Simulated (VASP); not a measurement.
TePt: equation of state with PBE

Crystal: TePt.

```
Pt Te
1.0
     1.98157    1.14406    6.66103
    -1.98157    1.14406    6.66103
     0.00000   -2.28812    6.66103
Pt Te
2 2
Direct
  0.12967 0.12967 0.12967
  0.87033 0.87033 0.87033
  0.40200 0.40200 0.40200
  0.59800 0.59800 0.59800
```

```yaml
Program: VASP 6.6.1
Task: equation of state
Functional: PBE
Potentials_or_basis: VASP PAW PBE potentials, release 64 (Pt, Te)
Cutoff: 520 eV
k_mesh: 8 × 8 × 8
Occupations: fermi-dirac, width 0.05 eV
Spin: no spin polarisation
```

```json
{
  "Equilibrium volume": "23.52 Å³/atom",
  "Bulk modulus at fixed shape and positions": "114 GPa",
  "Pressure derivative of the bulk modulus": "5.2"
}
```

Energy against volume, from the lowest point:
```tsv
volume (Å³/atom)	energy (meV/atom)
21.292	92.22
21.745	56.00
22.198	29.72
22.651	12.27
23.104	2.66
23.557	0.00
24.010	3.51
```

All runs of the series together: 37 min on 1 thread of Intel(R) Xeon(R) 6975P-C (Granite Rapids) (shared host).

Caveat: the cell was scaled at fixed shape and fractional positions, which overstates the stiffness of a crystal with free parameters, most of all of layers and chains. Spin-orbit coupling is left out, which matters for the levels of Pt, Te.
